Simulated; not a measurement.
# GdTaO4 (P2/c): a single-point run

The task is a single-point run on GdTaO4 (P2/c). The structure is shown as the input types it.

Program: an electronic-structure code. Level of theory: DFT r2SCAN, scalar-relativistic, plane waves, PAW. These are calculated values, not measurements.

2 further runs of the same task are left out: 2 that didn't finish.

## (1) The structure to begin with

Symmetry: P2/c, No. 13, monoclinic system. The conventional cell has a = 5.168 Å, b = 5.516 Å, c = 5.356 Å, α = 90.00°, β = 96.68°, γ = 90.00°. Gd (site symmetry 2) is surrounded by 8 O at 2.32 to 2.55 Å. Around Ta (site symmetry 2) lie 6 O at 1.87 to 2.21 Å. O (site symmetry 1) has 2 Ta at 1.98 to 2.21 Å and 2 Gd at 2.36 to 2.55 Å as nearest neighbours. O (site symmetry 1) has 1 Ta at 1.87 Å and 2 Gd at 2.32 to 2.39 Å as nearest neighbours.

Structure file:

```
Gd Ta O
1.0
     5.13241    0.00000    0.60167
     0.00000    5.51618    0.00000
    -0.00040    0.00000    5.35619
Gd Ta O
2 2 8
Cartesian
  2.5661 1.2917 1.6399
  2.5659 4.2245 4.3180
  -0.0001 3.8129 1.3390
  -0.0003 1.7033 4.0171
  1.1734 3.1057 2.7737
  3.9588 3.1057 0.5060
  3.9586 2.4105 3.1841
  1.1732 2.4105 5.4518
  1.2656 5.0318 0.7058
  3.8667 5.0318 2.5740
  3.8665 0.4843 5.2521
  1.2654 0.4843 3.3839
```

## (2) The calculation

input.yaml

```yaml
crystal:
  lattice:
    - [5.1324098497, 0.0, 0.6016688568]
    - [0.0, 5.5161769586, 0.0]
    - [-0.0003958125, 0.0, 5.3561904849]
  atoms:
    - { symbol: Gd, position: [0.5, 0.234164299, 0.25], spin: 7.0 }
    - { symbol: Gd, position: [0.5, 0.765835701, 0.75], spin: 7.0 }
    - { symbol: Ta, position: [0.0, 0.6912257193, 0.25] }
    - { symbol: Ta, position: [0.0, 0.3087742807, 0.75] }
    - { symbol: O, position: [0.2286728056, 0.5630168415, 0.4921697404] }
    - { symbol: O, position: [0.7713271944, 0.5630168415, 0.0078302596] }
    - { symbol: O, position: [0.7713271944, 0.4369831585, 0.5078302596] }
    - { symbol: O, position: [0.2286728056, 0.4369831585, 0.9921697404] }
    - { symbol: O, position: [0.2465903409, 0.9121974269, 0.1040674254] }
    - { symbol: O, position: [0.7534096591, 0.9121974269, 0.3959325746] }
    - { symbol: O, position: [0.7534096591, 0.0878025731, 0.8959325746] }
    - { symbol: O, position: [0.2465903409, 0.0878025731, 0.6040674254] }
basis:
  ecutwfc: 500
  ecutrho_ratio: 1
kpoints:
  mp_grid: { grid: [4, 4, 4] }
hamiltonian:
  xc: r2scan
scf:
  occupations: { method: gaussian, width: 0.05 }
  max_iter: 75
output:
  forces: true
  stress: true
magnetization:
  spin_polarized: true
```

Run with:

```bash
dft run input.yaml --threads 4 --pin off --max-ram 8192MiB --backend cpu --events-out ev --progress --plain --runs-dir out
```

What happens when this is run?

The program finished normally, with warnings (cutoff below recommended, stability check not made). Its log warns: «basis.ecutrho_ratio = 1 (ecutrho = 500 eV) is below the records' recommended 2000 eV»

Look at the input: basis.ecutrho_ratio is 1. The density cutoff must be at least four times the energy cutoff of the waves.

To check: set basis.ecutrho_ratio to 4.

Of two timed runs behind this (inputs of 12 atoms), the shorter took 39 s of wall time and the longer 89 s, on 4 threads of Intel Xeon Platinum 8259CL (Skylake/Cascade Lake). The hosts were shared, and the program was a development build.
